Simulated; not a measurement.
# Several inputs for MgSe2O5

Cell: a Materials Project structure (computed, not necessarily an observed phase).

Space group Pbcn (No. 60); a = 6.8256, b = 10.3952, c = 6.0184 Å.

| site | Wyckoff | site symmetry | x | y | z |
| --- | --- | --- | --- | --- | --- |
| Mg | 4c | .2. | 0.0000 | 0.5605 | 0.7500 |
| Se | 8d | 1 | 0.1326 | 0.8457 | 0.5291 |
| O13 | 4c | .2. | 0.5000 | 0.5683 | 0.2500 |
| O17 | 8d | 1 | 0.1918 | 0.7085 | 0.6579 |
| O25 | 8d | 1 | 0.3423 | 0.0674 | 0.0474 |

One atom of each set is listed.

Reference run. Level of theory: DFT, PBE, plane waves and PAW, scalar-relativistic, 420 eV cutoff, Γ-centred 3×2×4 k-points, Fermi–Dirac smearing 0.02 eV.

It gives V_zz (10²¹ V/m²) Se -34.6 (η 0.47), O13 13.84 (η 0.83), Mg -0.51 (η 0.20), among others. Each of these runs changes the input as listed (caps on SCF iterations aside):

A. scf.eigensolver.kind: not typed → davidson; basis.precision: not typed → f64
B. kpoints.mp_grid.grid: [3, 2, 4] → [3, 3, 5]

Question: Which of these changes matter for the gradients?

Answer: 

| run | Se V_zz (η) | O13 V_zz (η) | Mg V_zz (η) | largest change of a gradient tensor, all atoms | note |
| --- | --- | --- | --- | --- | --- |
| A | -34.6 (0.47) | 13.84 (0.83) | -0.51 (0.20) | 0.00 | converged |
| B | -34.6 (0.47) | 13.84 (0.83) | -0.51 (0.20) | 0.00 | converged |

None of them moves a gradient tensor by more than 0.01.

On the reference run: At this cell the principal stresses reach 5 GPa in size with PBE, which can matter for small gradients. The largest force is 0.5 eV/Å, so the atoms aren't at the calculated equilibrium and relaxing them would move these values.

Timing: 3 timed runs behind this (inputs of 32 atoms) took 64 s to 1.7 min of wall time each, on one thread of Intel Xeon Platinum 8488C (Sapphire Rapids). Launch command: `dft run input.yaml --threads 1 --pin off --max-ram 3072MiB --backend cpu --events-out ev --progress --plain --runs-dir out`. The hosts were shared, so the times are rough. The program was a development build.
